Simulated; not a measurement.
VSe2:

```xyz
3
Lattice="3.3550 0.0000 0.0000 -1.6775 2.9055 0.0000 0.0000 0.0000 6.1340" Properties=species:S:1:pos:R:3 pbc="T T T"
Se    1.6775    0.9685    4.6005
Se    0.0000    1.9370    1.5335
V     0.0000    0.0000    0.0000
```

* Program: an electronic-structure code
* Task: relaxation of cell and atoms
* Functional: rPW86-PBE
* Dispersion: rVV10
* Potentials or basis: built-in PAW
* Cutoff: 420 eV (not typed: the program's choice for these potentials)
* k mesh: 9 × 9 × 5
* Occupations: fermi-dirac, width 0.05 eV
* Spin: collinear spin, ferromagnetic start
* Starting moments: [0.0, 0.0, 2.0] μB

At the start: volume 19.93 Å³/atom.

Question: How do energy, volume and symmetry change on relaxing?

Answer: It ends after 5 steps and the volume is 20.81 Å³/atom (+4.4 %); space group P-3m1 (No. 164, to 0.05 Å); moment 0.77 μB per cell.

Step by step:
```
step  energy change (eV)  largest force (eV/Å)  volume (Å³)
   1              0.0000                0.7129        59.79
   2             -0.0505                0.1790        61.69
   3             -0.0509                0.0639        63.52
   4             -0.0540                0.0002        62.44
   5             -0.0547                0.0000        62.44
```

Final structure:
```xyz
3
Lattice="3.4125 0.0000 0.0000 -1.7063 2.9553 0.0000 0.0000 0.0000 6.1909" Properties=species:S:1:pos:R:3 pbc="T T T"
Se    1.7063    0.9851    4.6208
Se    0.0000    1.9702    1.5701
V     0.0000    0.0000    0.0000
```

Caveat: the plane-wave basis is chosen anew once the cell has moved, so the energies of steps on either side of that aren't comparable; the PAW data sets come from PBE, with cores solved anew for the run's functional, which leaves a small shift of forces and pressure.

Timing: the run behind this (3 atoms in its input) took 21 s on 2 threads of Intel Xeon 6975P-C (Granite Rapids), with a peak memory of 0.56 GiB. Command: `dft run input.yaml --threads 2 --pin off --max-ram 5120MiB --backend cpu --events-out ev --progress --plain --runs-dir out`. The host was shared with other jobs. The program was a development build.
